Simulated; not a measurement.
Working through a conversion between chain and input file of PrZnAgAs2, space group P3m1

Computed with the program's Python interface.

Run as a notebook:

In [1]:
```python
from dataclasses import dataclass

import dft as az
import numpy as np
```

In [2]:
```python
@dataclass(frozen=True)
class Settings:
    k_density: float = 3.1
    smearing: str = "Marzari-Vanderbilt"
    smearing_width: float = 0.15
    scf_tol: float = 1e-08
```

In [3]:
```python
settings = Settings()
```

In [4]:
```python
vectors = np.array([
    [4.34984, 0.0, 0.0],
    [-2.17492, 3.76707, 0.0],
    [0.0, 0.0, 6.98601],
])
prznagas2 = (
    az.Lattice.of(vectors)
    .atom("Pr", [0.0, 0.0, 0.98583])
    .atom("Zn", [2 / 3, 1 / 3, 0.3743])
    .atom("Ag", [1 / 3, 2 / 3, 0.63792])
    .atom("As", [1 / 3, 2 / 3, 0.24938])
    .atom("As", [2 / 3, 1 / 3, 0.75257])
    .moments(Pr=2)
)
```

In [5]:
```python
[site.symbol for site in prznagas2.resolved().sites]
```
Out [5]:
```text
['Pr', 'Zn', 'Ag', 'As', 'As']
```

In [6]:
```python
setup = (
    prznagas2.calculation()
    .functional(az.Functional.PBE)
    .basis(41 * az.Ry)
    .kpoints(density=settings.k_density)
    .occupations(settings.smearing, width=settings.smearing_width)
    .spin("collinear")
    .scf(tolerance=settings.scf_tol)
    .optics(broadening_width=0.1)
)
text = setup.to_yaml()
print(text)
print("sections:", sorted(setup.input().to_dict()))
```
```text
crystal:
  lattice:
    - [4.34984, 0.0, 0.0]
    - [-2.17492, 3.76707, 0.0]
    - [0.0, 0.0, 6.98601]
  atoms:
    - { symbol: Pr, position: [0.0, 0.0, 0.98583] }
    - { symbol: Zn, position: [0.6666666666666666, 0.3333333333333333, 0.3743] }
    - { symbol: Ag, position: [0.3333333333333333, 0.6666666666666666, 0.63792] }
    - { symbol: As, position: [0.3333333333333333, 0.6666666666666666, 0.24938] }
    - { symbol: As, position: [0.6666666666666666, 0.3333333333333333, 0.75257] }
basis:
  ecutwfc: 557.833418042754
kpoints:
  mp_grid:
    kspacing: 0.3225806451612903
hamiltonian:
  xc: pbe
magnetization:
  spin_polarized: true
  per_species:
    Pr: 2.0
scf:
  convergence:
    dr2_threshold: 1.0e-08
  occupations:
    method: cold
    width: 0.15
output:
  optics:
    sigma: 0.1

sections: ['basis', 'crystal', 'hamiltonian', 'kpoints', 'magnetization', 'output', 'scf']
```

The input is only written out: it wasn't run, and its settings aren't tested. The structure comes from a database and needn't be a stable phase.

Cost: the run behind this (5 atoms in its input) took 0.3 s on one thread of Intel Xeon 6975P-C (Granite Rapids). The host was shared, and the program was a development build.
